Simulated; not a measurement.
## How much do the gradients of KAs₄ClO₆ depend on the method?

Cell: an entry of the Crystallography Open Database (COD) whose atoms were relaxed with PBE, the cell held.

Space group P6/mmm (No. 191); a = 5.2255, c = 8.8479 Å, γ = 120.00°.

```csv
site,Wyckoff,site symmetry,x,y,z
K,1a,6/mmm,0.0000,0.0000,0.0000
As,4h,3m.,0.3333,0.6667,0.2975
Cl,1b,6/mmm,0.0000,0.0000,0.5000
O,6i,2mm,0.5000,0.5000,0.1838
```

One atom of each set is listed.

First run. Level of theory: DFT, PBE, plane waves and PAW, scalar-relativistic, 420 eV cutoff, Γ-centred 5×5×3 k-points, Fermi–Dirac smearing 0.02 eV.

```tsv
site	V_zz (10²¹ V/m²)	η
K	1.18	0.00
As	-23.9	0.00
Cl	-0.61	0.00
O	-9.41	0.97
```

Second run. The same atoms and settings, except that the functional is r2SCAN and the cutoff is 500 eV.

(1) Given the first result, estimate the second.

Answers

(1) 

| site | V_zz | η | change of V_zz |
| --- | --- | --- | --- |
| K | 1.29 | 0.00 | +0.11 |
| As | -25.6 | 0.00 | -1.68 |
| Cl | 0.075 | 0.00 | +0.69 |
| O | -9.78 | 0.92 | -0.37 |

The largest change of V_zz is on As, from -23.9 to -25.6. In per cent, |V_zz| changes by +9 on K, +7 on As, +4 on O (all sites that start above 0.5, bar those whose gradient vanishes or changes sign or whose main axis turns by over 40°). V_zz changes sign on Cl (same axis).

For the second run: The largest force is 0.9 eV/Å, so the atoms aren't at the calculated equilibrium and relaxing them would move these values.

Of two timed runs behind this (inputs of 12 atoms), the shorter needed 15 s of wall time and the longer 21 s, on one thread of Intel Xeon 6975P-C (Granite Rapids). Launch command: `dft run input.yaml --threads 1 --pin off --max-ram 2560MiB --backend cpu --events-out ev --progress --plain --runs-dir out`. The hosts were shared, and the program was a development build.
